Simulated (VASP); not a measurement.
Wanted: the native input for a VASP 6.6.1 run.

| Item | Value |
| --- | --- |
| Task | single point |
| Functional | PBE |
| Potentials or basis | VASP PAW PBE potentials, release 64 (Ca_sv, F) |
| Cutoff | 520 eV |
| k mesh | 6 × 6 × 8 |
| Occupations | gaussian, width 0.05 eV |
| Spin | no spin polarisation |
| Dipole correction | no |
| Further INCAR settings | ALGO = Fast; EDIFF = 1e-07; NBANDS = 19 |

The structure of CaF2 lies in POSCAR:

```
CaF2
1.0
    3.7495730000      0.0328087638      0.0000000000
    0.0328087638      3.7495730000      0.0000000000
    0.0000000000      0.0000000000      3.0228940000
Ca F
1 2
Direct
    0.0000000000      0.0000000000      0.5000000000
    0.0000000000      0.5000000000      0.0000000000
    0.5000000000      0.0000000000      0.0000000000
```

The cell comes from a database or a generator and needn't be the stable form of this composition.

The cell isn't the ideal one: strain +0.0175 x Voigt [0, 0, 0, 0, 0, 1], atoms carried along.

One way to write it, as run:

INCAR

```
SYSTEM = CaF2
ALGO = Fast
EDIFF = 1E-7
ENCUT = 520
GGA = PE
ISIF = 2
ISMEAR = 0
LASPH = .True.
LCHARG = .False.
LREAL = .False.
LWAVE = .False.
NBANDS = 19
NELM = 60
PREC = Accurate
SIGMA = 0.05
```

KPOINTS

```
k-points
0
Gamma
  6 6 8
  0 0 0
```

Potentials or basis: VASP PAW PBE potentials, release 64 (Ca_sv, F).

Launch:

```bash
$ cat potpaw_PBE.64/Ca_sv/POTCAR potpaw_PBE.64/F/POTCAR > POTCAR
$ mpirun -np 1 vasp_std > vasp.out
```

Results of the run:

- Pressure: 0.0 GPa
- Band gap on the k mesh: 5.14 eV, indirect (least direct gap 5.67 eV)

It took 34 s on 1 thread of Intel(R) Xeon(R) 6975P-C (Granite Rapids), with other jobs on the host, peak memory 0.16 GiB.
